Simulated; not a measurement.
The system is YCrO4.

```xyz
12
Lattice="-3.5560 3.5560 3.1255 3.5560 -3.5560 3.1255 3.5560 3.5560 -3.1255" Properties=species:S:1:pos:R:3 pbc="T T T"
Y     0.0000    3.5560    1.5628
Y     0.0000    0.0000    0.0000
Cr    3.5560    0.0000    1.5628
Cr    0.0000    0.0000    3.1255
O     1.2944    0.0000    4.1757
O     3.5560    1.2944    2.6129
O     2.2616    3.5560    1.0502
O     3.5560   -1.2944    2.6129
O     4.8504    0.0000    0.5126
O     3.5560    2.2616   -1.0502
O     2.2616    0.0000    0.5126
O     0.0000    1.2944    2.0753
```

- Program: an electronic-structure code
- Task: single point
- Functional: PBEsol
- Potentials or basis: built-in PAW
- Cutoff: 420 eV (not typed: the program's choice for these potentials)
- k mesh: 6 × 6 × 6
- Occupations: fermi-dirac, width 0.05 eV
- Spin: collinear spin, ferromagnetic start
- Starting moments: [0.0, 0.0, 3.0, 3.0, 0.0, 0.0, 0.0, 0.0, 0.0, 0.0, 0.0, 0.0] μB

On this cell: pressure 1.1 GPa; largest force 1.298 eV/Å; net moment 1.99 μB per cell; site moments Y +0.01; Cr +0.69; O +0.01 μB; band gap on the k mesh none (metal or under the smearing width).

The same run follows on a disturbed copy (atoms moved at random, drawn with an rms of 0.05 Å):

```
CELL_PARAMETERS angstrom
-3.55600 3.55600 3.12550
3.55600 -3.55600 3.12550
3.55600 3.55600 -3.12550
ATOMIC_POSITIONS crystal
Y 0.74256 0.25419 0.50196
Y 0.98447 0.99333 0.99746
Cr 0.25192 0.74595 0.50495
Cr 0.49993 0.49480 0.99589
O 0.66912 0.84325 0.18890
O 0.59729 0.92014 0.68405
O 0.67129 0.48760 0.82551
O 0.23692 0.91909 0.32624
O 0.08749 0.77343 0.68727
O 0.14989 0.33075 0.81597
O 0.08373 0.40273 0.31601
O 0.52057 0.33918 0.18138
```

Task: What does the disturbed cell give?

Result: The energy (extrapolated to zero smearing) moves by +30.4 meV/atom; pressure 3.5 GPa; largest force 3.248 eV/Å; net moment 1.97 μB per cell; site moments Y +0.02; Cr +0.68, +0.64; O +0.01, +0.00 μB; band gap on the k mesh none (metal or under the smearing width).

Forces on the atoms (eV/Å):
```
Y   -0.442  0.258 -0.031
Y   -0.024  0.444  0.496
Cr   0.768 -1.479  0.099
Cr   1.803 -0.834 -0.902
O    1.068 -0.256  1.197
O   -0.024  2.033  1.661
O   -2.420 -0.135  2.162
O   -0.053 -1.035  1.099
O    0.969  0.070 -1.350
O   -0.009 -1.049 -0.949
O   -1.585  0.064 -1.643
O   -0.050  1.918 -1.837
```

Stress tensor (GPa, compression positive):
```
 3.53  0.00 -0.84
 0.00  2.76  0.46
-0.84  0.46  4.12
```

Caveats: semilocal functionals often make such compounds metallic where correlation or magnetic order opens a gap, which also shifts bond lengths; only a ferromagnetic start was run, and an antiferromagnetic order may lie lower in energy; the PAW data sets come from PBE, with cores solved anew for the run's functional, which leaves a small shift of forces and pressure; forces of over 1 eV/Å show positions far from the minimum, so gaps and moduli don't describe the material at rest (some runs).

Run times: of two timed runs behind this (PBEsol single point; inputs of 12 atoms), the shorter took 15 s of wall time and the longer 2.2 min, on 4 threads of Intel Xeon Platinum 8375C (Ice Lake). Launch command: `dft run input.yaml --threads 4 --pin off --max-ram 11264MiB --backend cpu --events-out ev --progress --plain --runs-dir out`. The hosts were shared with other jobs. The program was a development build.
